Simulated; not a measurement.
A field-response calculation (clamped ions) of In₂S₃ (R-3c) from a database structure with the program, at the level PBE. The geometry is the r2SCAN minimum.

```yaml
crystal:
  lattice:
    - [3.301536635, 1.906143065, 5.9062515386]
    - [-3.301536635, 1.906143065, 5.9062515386]
    - [0.0, -3.8122861299, 5.9062515386]
  atoms:
    - { symbol: In, position: [0.8544161616, 0.8544161616, 0.8544161616] }
    - { symbol: In, position: [0.6455838384, 0.6455838384, 0.6455838384] }
    - { symbol: In, position: [0.1455838384, 0.1455838384, 0.1455838384] }
    - { symbol: In, position: [0.3544161616, 0.3544161616, 0.3544161616] }
    - { symbol: S, position: [0.0495542095, 0.75, 0.4504457905] }
    - { symbol: S, position: [0.75, 0.4504457905, 0.0495542095] }
    - { symbol: S, position: [0.4504457905, 0.0495542095, 0.75] }
    - { symbol: S, position: [0.9504457905, 0.25, 0.5495542095] }
    - { symbol: S, position: [0.5495542095, 0.9504457905, 0.25] }
    - { symbol: S, position: [0.25, 0.5495542095, 0.9504457905] }
kpoints:
  mp_grid: { grid: [4, 4, 4] }
hamiltonian:
  xc: pbe
scf:
  occupations: { method: fixed }
dielectric: {}
```

The output follows, shortened, with numbered blanks.
```
Functional definition: PBE
  parameter kappa = 0.804
  parameter beta = 0.06672455060314922
  exchange = pbe_x(kappa = kappa, mu = beta*pi^2/3)
  correlation = pbe_c(beta = beta)
Crystal: 10 atoms, lattice volume = 223.015 Å³
Basis set: ecut = 420 eV, 4345 PW (Γ)
Bands: 54, of which v1, the nominal top of the filled ones, is band 44 counted from 1 (43 counted from 0)
Symmetry: 12 space group operations
k-points: 24 of 64 (irreducible under 2 space group operations, time reversal used)
SCF converged after 8 iterations
Free energy (F): -27809.006094 eV
Fermi energy:    6.752279 eV
--- Per-component energies (eV) ---
  E_band       = -172.714027
  E_kinetic    = 1616.199577
  E_local      = -5814.827111
  E_nonlocal   = 1647.712173
  E_hartree    = 2279.196274
  E_xc         = -1440.121171
  E_vxc        = -917.874475
  E_paw        = -20234.325557
  E_vpaw       = -1262.316750
  E_ewald      = -5862.840393
--- Dielectric response (ions clamped): 3 representative field directions + reference, inside a basis on a mesh of 512 k-points ---
  ε∞ (high-frequency dielectric tensor):
        9.309838     0.000000     0.000000
        0.000000     9.309838     0.000000
        0.000000     0.000000     9.192781
  Born effective charges Z* (e; rows j = field, columns β = displacement):
    site 0:
[1]
    site 1:
[2]
    site 2:
[3]
    site 3:
[4]
    site 4:
[5]
    site 5:
[6]
    site 6:
[7]
    site 7:
[8]
    site 8:
[9]
    site 9:
[10]
  ε∞ is read to err by 6.0e-2, Z* by 2.5e-2 e
```

Problem. What stood in the gaps? They hold the Born charges.

Solution.
```
[1]
         3.91777    0.15388    0.00000
        -0.15388    3.91777    0.00000
         0.00000    0.00000    3.86373
[2]
         3.91777   -0.15388    0.00000
         0.15388    3.91777    0.00000
         0.00000    0.00000    3.86373
[3]
         3.91777    0.15388    0.00000
        -0.15388    3.91777    0.00000
         0.00000    0.00000    3.86373
[4]
         3.91777   -0.15388    0.00000
         0.15388    3.91777    0.00000
         0.00000    0.00000    3.86373
[5]
        -2.57591   -0.06224    0.54700
        -0.06224   -2.64778   -0.31581
         0.75588   -0.43641   -2.57582
[6]
        -2.57591    0.06224   -0.54700
         0.06224   -2.64778   -0.31581
        -0.75588   -0.43641   -2.57582
[7]
        -2.68372    0.00000    0.00000
         0.00000   -2.53997    0.63162
         0.00000    0.87282   -2.57582
[8]
        -2.57591   -0.06224    0.54700
        -0.06224   -2.64778   -0.31581
         0.75588   -0.43641   -2.57582
[9]
        -2.68372    0.00000    0.00000
         0.00000   -2.53997    0.63162
         0.00000    0.87282   -2.57582
[10]
        -2.57591    0.06224   -0.54700
         0.06224   -2.64778   -0.31581
        -0.75588   -0.43641   -2.57582
```

ε∞: 9.31 along x and y, 9.19 along z. Born charges, averaged over directions: In +3.90, S -2.60 e. The program notes that the ground state's band table doesn't vouch for all the bands that the response reads.

Problem. What wall time did it need on 1 × NVIDIA H100 80GB HBM3 with 2 threads of AMD EPYC 7R13 Processor (Zen 3), with other jobs on the host, load about 4.2 per core, and what peak of host memory did it reach?

Solution. About 74 s, with a peak of 3.7 GiB.

No spin polarisation and no zero-point or thermal motion.

No spin-orbit coupling is included; it can move band edges with weight on the heavy atoms by tenths of an eV.
